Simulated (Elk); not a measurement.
## Band structure of Ca

```
Ca
1.0
    -2.24502    2.24502    2.09750
     2.24502   -2.24502    2.09750
     2.24502    2.24502   -2.09750
Ca
1
Direct
  0.00000 0.00000 0.00000
```

The cell is the one relaxed in the Materials Project (mp-166), not relaxed further here; entries there can be hypothetical.

All numbers below come from DFT, PBE, all-electron APW+lo, Dirac cores, scalar-relativistic bands (Elk 11.2.3 with local patches).

Settings: a Γ-centred 9×9×9 k mesh, Fermi–Dirac smearing of 0.0544 eV, R·Kmax = 8 on the mean sphere radius, lmax = 10, no spin polarisation; local orbitals for empty d or f shells were added to the species files; no run of a second program bears this one out, and levels, gaps and moments can depend on Elk's basis and start.

Points in fractions of the reciprocal vectors of this cell: Γ (0, 0, 0), X (0, 0, 0.5), M (-0.5, 0.5, 0.5), Z (0.468, 0.468, -0.468), Z0 (-0.468, 0.532, 0.468), P (0.25, 0.25, 0.25). The path joins them by straight lines in the order Γ–X–M–Γ–Z–Z0–M–X–P; legs that retrace an earlier one aren't tabulated. Energies are in eV from the Fermi level.

**Question.** List the levels at X between -14 and 5.5 eV.

**Answer.** -1.02, -0.18, 1.59, 2.99, 3.50, 4.32, 5.25.

**Question.** List the levels at Γ between -14 and 5.5 eV.

**Answer.** -4.08, 2.07, 2.40 (×2), 3.11, 3.51.

**Question.** List the levels at Z0 between -14 and 5.5 eV.

**Answer.** 0.00, 0.10, 3.33 (×2), 4.17, 4.36 (×2), 4.50.

**Question.** What is the band gap?

**Answer.** None at this level of theory (metallic, semimetallic, or a small gap that the functional closes).

The Elk run behind this took 30 s of wall time on one thread of Arm Neoverse V2. Command: `OMP_NUM_THREADS=1 elk`. The host was shared, so the time is rough.
